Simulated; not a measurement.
Two inputs for CeSiO₄

This input was run with an electronic-structure code:

```yaml
crystal:
  lattice:
    - [-3.4782, 3.4782, 3.09765]
    - [3.4782, -3.4782, 3.09765]
    - [3.4782, 3.4782, -3.09765]
  atoms:
    - { symbol: Ce, position: [0.75, 0.25, 0.5] }
    - { symbol: Ce, position: [0.0, 0.0, 0.0] }
    - { symbol: Si, position: [0.25, 0.75, 0.5] }
    - { symbol: Si, position: [0.5, 0.5, 0.0] }
    - { symbol: O, position: [0.1506215504, 0.3311740394, 0.819447511] }
    - { symbol: O, position: [0.0811740394, 0.7617265284, 0.680552489] }
    - { symbol: O, position: [0.5117265284, 0.3311740394, 0.180552489] }
    - { symbol: O, position: [0.0811740394, 0.4006215504, 0.319447511] }
    - { symbol: O, position: [0.5993784496, 0.9188259606, 0.680552489] }
    - { symbol: O, position: [0.6688259606, 0.8493784496, 0.180552489] }
    - { symbol: O, position: [0.2382734716, 0.9188259606, 0.319447511] }
    - { symbol: O, position: [0.6688259606, 0.4882734716, 0.819447511] }
kpoints:
  mp_grid: { grid: [2, 2, 2] }
scf:
  occupations: { method: fermi_dirac, width: 0.02 }
hamiltonian:
  xc: pbe
  pseudopotentials: { kind: paw }
  hubbard: { sites: [{ species: Ce, l: f, u_eff: 5.0 }], double_counting: amf }
output:
  forces: true
  stress: true
  populations: true
  efg: { quadrupole_moments_barn: { O: -0.02558 }, contact_densities: true }
total_charge: -1
```

It converged. Of its output the block on the nuclei alone is shown, without the SCF iterations, energies, forces and stress (one atom of each set):

```
--- PAW observables at the nuclei: V_zz in 10²¹ V/m², potentials from the cell's mean, atoms counted from 1 ---
  atom   1  Ce V_zz =    -8.792005   η = 0.0000   by run symmetry: allowed
            electrostatic potential = -10132.964382 V   contact ρ = 2443408.007295 e/Å³
  atom   3  Si V_zz =    -1.852021   η = 0.0000   by run symmetry: allowed
            electrostatic potential = -1361.245058 V   contact ρ = 12803.258417 e/Å³
  atom   5  O  V_zz =    +4.658084   η = 0.1954   by run symmetry: allowed   C_q = -2.8811 MHz
            electrostatic potential = -625.455356 V   contact ρ = 2156.232360 e/Å³
```

**Question.** Can these gradients be trusted, and how do they compare with a run on standard settings?

**Answer.** Not as converged values. Against the standard input the change is `total_charge`: not typed → -1; `hamiltonian.hubbard`: not typed → {sites: [{species: Ce, l: f, u_eff: 5.0}], double_counting: amf}; `kpoints.mp_grid.grid`: [4, 4, 4] → [2, 2, 2]. A site carries the number of its first atom; V_zz in 10²¹ V/m².

```csv
site,V_zz standard,η standard,V_zz here,η here
Ce,-0.052,0.00,-8.79,0.00
Si,-1.81,0.00,-1.85,0.00
O,4.19,0.54,4.66,0.20
```

The largest change of V_zz is on Ce, from -0.052 to -8.79. In per cent, |V_zz| changes by +11 on O (all sites that start above 2). Where |V_zz| stays above 0.1, η moves most on O, from 0.54 to 0.20. The changed cell holds a charge of -1 on a uniform background, so it isn't the neutral crystal. It has an odd number of electrons and no spin polarisation, so the extra carrier is shared by both spins and spread out, where a real one carries spin and can localise. At these positions, which the reference run relaxed to, the changed run has forces up to 0.6 eV/Å, so its atoms aren't at their own equilibrium. The gap no longer holds the Fermi energy in the changed run, so its gradients also hang on the k-mesh and the smearing. New warnings: filled band counts differ across k points. In the changed run the k-mesh is coarser than the standard one, so its values aren't converged ones.

On the reference run: At this cell the PBE pressure is 7 GPa, so with PBE the cell would grow if it were relaxed. Without spin–orbit coupling the gradients at and beside Ce can be off by some per cent, at some sites by more.

Of two timed runs behind this (inputs of 12 atoms), the shorter needed 11 s of wall time and the longer 31 s, on one thread of Intel Xeon at 2.7 GHz. Launch command: `dft run input.yaml --threads 1 --pin off --max-ram 3072MiB --backend cpu --events-out ev --progress --plain --runs-dir out`. The hosts were shared, and the program was a development build.
